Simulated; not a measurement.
The system is Ba2CoWO6.

```
W Ba Co O
1.0
     0.00000    4.05399    4.05399
     4.05399    0.00000    4.05399
     4.05399    4.05399    0.00000
W Ba Co O
1 2 1 6
Cartesian
  4.0540 4.0540 4.0540
  6.0810 6.0810 6.0810
  2.0270 2.0270 2.0270
  0.0000 0.0000 0.0000
  4.0540 4.0540 5.9796
  4.0540 4.0540 2.1283
  4.0540 5.9796 4.0540
  5.9796 4.0540 4.0540
  4.0540 2.1283 4.0540
  2.1283 4.0540 4.0540
```

* Program: an electronic-structure code
* Task: relaxation of cell and atoms
* Functional: PBEsol
* Potentials or basis: built-in PAW
* Cutoff: 420 eV (not typed: the program's choice for these potentials)
* k mesh: 6 × 6 × 6
* Occupations: fermi-dirac, width 0.05 eV
* Spin: collinear spin, ferromagnetic start
* Starting moments: [0.0, 0.0, 0.0, 2.0, 0.0, 0.0, 0.0, 0.0, 0.0, 0.0] μB
* Hubbard terms: Co d U = 2 eV, W d U = 2 eV

At the start: volume 13.33 Å³/atom.

Problem. Where does the relaxation end?

Solution. It ends after 16 steps and the volume is 13.06 Å³/atom (-2.0 %); space group Fm-3m (No. 225, to 0.05 Å); moment 3.00 μB per cell.

The path:
```csv
step,energy change (eV),largest force (eV/Å),volume (Å³)
1,0.0000,0.3886,133.25
2,-0.0629,0.1928,129.99
3,-0.0671,0.0098,129.74
4,-0.0669,0.0001,129.79
5,-0.0556,0.0001,129.79
6,-0.0562,0.0003,129.65
7,-0.0555,0.0003,129.65
8,-0.4236,0.1679,129.65
9,-0.4220,0.1663,130.44
10,-0.4270,0.0378,130.51
11,-0.4269,0.0106,130.59
12,-0.4269,0.0022,130.62
13,-0.4308,0.0023,130.62
14,-0.4308,0.0015,130.63
15,-0.4308,0.0015,130.63
16,-0.4308,0.0015,130.63
```

Final structure:
```yaml
crystal:
  lattice:
    - [0.01222, 4.03336, 4.03336]
    - [4.03336, 0.01222, 4.03336]
    - [4.03336, 4.03336, 0.01222]
  atoms:
    - { symbol: W, position: [0.50000, 0.50000, 0.50000] }
    - { symbol: Ba, position: [0.74924, 0.74924, 0.74924] }
    - { symbol: Ba, position: [0.25076, 0.25076, 0.25076] }
    - { symbol: Co, position: [0.00000, 0.00000, 0.00000] }
    - { symbol: O, position: [0.73929, 0.73929, 0.26064] }
    - { symbol: O, position: [0.26071, 0.26071, 0.73936] }
    - { symbol: O, position: [0.73929, 0.26064, 0.73929] }
    - { symbol: O, position: [0.26064, 0.73929, 0.73929] }
    - { symbol: O, position: [0.26071, 0.73936, 0.26071] }
    - { symbol: O, position: [0.73936, 0.26071, 0.26071] }
```

Caveat: the magnetic or orbital state may not be the lowest; the plane-wave basis is chosen anew once the cell has moved, so the energies of steps on either side of that aren't comparable; the pressure holds a Pulay correction of +0.6 GPa for the finite cutoff; a cell with one magnetic atom can't hold antiferromagnetic order, which such compounds often take; the PAW data sets come from PBE, with cores solved anew for the run's functional, which leaves a small shift of forces and pressure.

Cost: the PBEsol+U cell relaxation behind this (10 atoms in its input) needed 5.8 min of wall time on 4 threads of Arm Neoverse V2, with a peak memory of 2.7 GiB. The command was `dft run input.yaml --threads 4 --pin off --max-ram 11264MiB --backend cpu --events-out ev --progress --plain --runs-dir out`. The host was shared with other jobs. The program was a development build.
